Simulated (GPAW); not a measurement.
# TiTe: relaxation of cell and atoms with PBEsol

The system is TiTe.

```xyz
4
Lattice="3.8420 0.0000 0.0000 -1.9210 3.3273 0.0000 0.0000 0.0000 6.4030" Properties=species:S:1:pos:R:3 pbc="T T T"
Te    1.9210    1.1091    4.8022
Te    0.0000    2.2182    1.6007
Ti    0.0000    0.0000    3.2015
Ti    0.0000    0.0000    0.0000
```

| Quantity | Value |
| --- | --- |
| Program | GPAW 26.7.0 |
| Task | relaxation of cell and atoms |
| Functional | PBEsol |
| Potentials or basis | PAW data sets generated in the run's folder for this functional |
| Cutoff | 600 eV |
| Basis | pw |
| k mesh | 6 × 6 × 3 |
| Occupations | fermi-dirac, width 0.05 eV |
| Spin | no spin polarisation |
| Target pressure | 30 GPa |
| Maxiter | 150 |
| Optimizer | BFGS |
| Fmax | 0.02 eV/Å |
| Max steps | 60 |
| Target pressure | 30 GPa |
| Convergence | density=1e-05 forces=0.0001 |

```yaml
Relaxed_volume: 16.61 Å³/atom
Relaxed_cell: a = 3.307 Å, b = 3.307 Å, c = 7.018 Å, α = 90.00°, β = 90.00°, γ = 120.00°
Space_group_after_relaxing_to_0.05_Å: P6_3/mmc (No. 194)
Energy_change_on_relaxing_the_enthalpy_is_what_falls: +233.1 meV/atom
Ionic_steps: 9
Pressure_after_relaxing: 30.0 GPa
Band_gap_on_the_k_mesh: none (metal or under the smearing width)
```

The path:
| step | energy change (eV) | largest force (eV/Å) | pressure (GPa) | volume (Å³) |
| --- | --- | --- | --- | --- |
| 1 | 0.0000 | 0.0000 | 2.78 | 81.85 |
| 2 | 0.0930 | 0.0000 | 7.17 | 78.86 |
| 3 | 1.1882 | 0.0000 | 30.30 | 68.75 |
| 4 | 1.2098 | 0.0000 | 30.76 | 68.57 |
| 5 | 1.3160 | 0.0000 | 35.56 | 66.14 |
| 6 | 1.0160 | 0.0005 | 32.15 | 66.36 |
| 7 | 1.0249 | 0.0005 | 30.87 | 66.02 |
| 8 | 0.9060 | 0.0004 | 29.63 | 66.59 |
| 9 | 0.9325 | 0.0002 | 30.05 | 66.45 |

Final structure:
```
CELL_PARAMETERS angstrom
3.30662 0.00000 0.00000
-1.65331 2.86361 0.00000
0.00000 0.00000 7.01787
ATOMIC_POSITIONS crystal
Te 0.66667 0.33333 0.75000
Te 0.33333 0.66667 0.25000
Ti 0.00000 0.00000 0.50000
Ti 0.00000 0.00000 0.00000
```

Levels at points of the mesh, in eV from the Fermi level:
```
           k point  band 16  band 17  band 18  band 19  band 20  band 21
(0.00, 0.00, 0.00)     0.05     0.05     0.25     0.25     1.04     1.09
(0.50, 0.50, 0.00)    -2.08    -1.40    -1.38     0.69     1.69     2.12
```

Run time: 4.3 min on 1 thread of Arm Neoverse V1, on a shared host, peak memory 0.3 GiB.

Caveat: the real-space grid changes only in steps as the cell moves; the volume moved by over 15 % at a fixed basis, so the end points are rough. The run has no spin-orbit coupling, so splittings on Te are missing.
